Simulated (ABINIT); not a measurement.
Write the native input for ABINIT 10.8.3 (patched build) that does the following.

- Task: band structure
- Functional: r2SCAN
- Potentials or basis: JTH PAW PBE v2.0
- Cutoff: 626 eV
- k mesh: 10 × 10 × 10
- Occupations: fermi-dirac, width 0.05 eV
- Spin: no spin polarisation
- Fine-grid cutoff: 1224.51 eV

NbC (Niobocarbide):

```
CELL_PARAMETERS angstrom
0.00000 2.23455 2.23455
2.23455 0.00000 2.23455
2.23455 2.23455 0.00000
ATOMIC_POSITIONS crystal
Nb 0.00000 0.00000 0.00000
C 0.50000 0.50000 0.50000
```

One way to write it, as run:

run.abi

```
ndtset 2

pp_dirpath "./"
pseudos "Nb.GGA_PBE-JTH.xml, C.GGA_PBE-JTH.xml"

acell 3.1601309158 3.1601309158 3.1601309158 Angstrom
rprim
     0.0000000000     0.7071067812     0.7071067812
     0.7071067812     0.0000000000     0.7071067812
     0.7071067812     0.7071067812     0.0000000000
ntypat 2
znucl 41 6
natom 2
typat 1 2
xred
     0.0000000000     0.0000000000     0.0000000000
     0.5000000000     0.5000000000     0.5000000000

ecut 625.861884 eV
pawecutdg 45.0

ixc -497498
usekden 1
pawxcdev 0

occopt 3
tsmear 0.00183747

nstep 100

iomode 3
prtwf 0
prteig 0
prtebands 0
prtden1 1
prtkden1 1

kptopt1 1
ngkpt1 10 10 10
nshiftk1 1
shiftk1 0.0 0.0 0.0
nband1 13
tolvrs1 1.0e-7

iscf2 -2
getden2 1
getkden2 1
nband2 19
nbdbuf2 4
tolwfr2 1.0e-11
kptopt2 -9
ndivsm2 8
prteig2 1
kptbounds2
     0.0000000000     0.0000000000     0.0000000000
     0.5000000000     0.0000000000     0.5000000000
     0.5000000000     0.2500000000     0.7500000000
     0.3750000000     0.3750000000     0.7500000000
     0.0000000000     0.0000000000     0.0000000000
     0.5000000000     0.5000000000     0.5000000000
     0.6250000000     0.2500000000     0.6250000000
     0.5000000000     0.2500000000     0.7500000000
     0.5000000000     0.5000000000     0.5000000000
     0.3750000000     0.3750000000     0.7500000000
```

Potentials or basis: JTH PAW PBE v2.0.

Launch:

```sh
$ mpirun --bind-to none -np 4 abinit run.abi > log 2>&1
```

It gave:

| Quantity | Value |
| --- | --- |
| Pressure | 3.5 GPa |
| Band gap on the k mesh | none (metal or under the smearing width) |
| Valence electrons inside the program's atomic spheres | Nb 10.14; C 2.45 |

Caveat: the PAW data sets were made with another functional, which shifts forces and pressure a little.

Wall time 52 s on 4 MPI ranks on Intel(R) Xeon(R) Platinum 8259CL CPU @ 2.50GHz (Skylake/Cascade Lake) (shared host), peak memory 0.48 GiB a rank.
